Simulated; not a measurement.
## NaTiS2: stiffness from a series of strains

```
CELL_PARAMETERS angstrom
1.73450 1.00141 6.86000
-1.73450 1.00141 6.86000
0.00000 -2.00283 6.86000
ATOMIC_POSITIONS crystal
Na 0.50000 0.50000 0.50000
Ti 0.00000 0.00000 0.00000
S 0.27400 0.27400 0.27400
S 0.72600 0.72600 0.72600
```

Atom numbers follow the list: Na1, Ti2, S3, S4.

The geometry is COD entry 1538532, unchecked; take it as a test cell.

Spin polarisation is left out, and whether a magnetic state lies lower isn't shown here.

The calculation used DFT, LDA, all-electron LAPW, scalar-relativistic.

Sampling and basis: a Γ-centred 11×11×11 k mesh, Fermi–Dirac smearing of 0.08 eV, basis error target 1 meV/atom, no spin polarisation.

The strain is applied along the Cartesian axes of the cell as listed (the other components stay zero). Fractional coordinates are held (clamped ions).

σ is the change of stress from the unstrained cell, whose pressure is 5.81 GPa (positive in compression); in σ tension is positive, so slopes are stress–strain coefficients at that pressure. In a metal the k mesh adds noise.

Only quantities that a quadratic follows smoothly over the whole series are listed; rougher ones are left out.

```csv
εzz,σzz (GPa),σxx (GPa)
-0.0200,-2.55,-1.83
0.0000,0.00,0.00
0.0100,1.21,0.85
0.0200,2.36,1.68
```

Fit the series and read off the stiffness at zero strain.

Least-squares fits y = p0 + p1 x + p2 x² to the rows give σzz (GPa): p1 = 123, p2 = -240; σxx (GPa): p1 = 87.7, p2 = -180. So C33 = 123 GPa and C13 = 88 GPa, for these axes.

One run, at εzz = -0.0100, is withheld. Predict its row.

The fits give -1.25, -0.90; the run gave -1.26, -0.89.

Run times: 5 timed runs behind this (inputs of 4 atoms) took 1.9 to 2.1 min of wall time each (median 1.9 min), on one thread of Arm Neoverse V1. Launch command: `dft run input.yaml --threads 1 --pin off --max-ram 4096MiB --backend cpu --events-out ev --progress --plain --runs-dir out`. The hosts were shared with other jobs. The program was a development build.
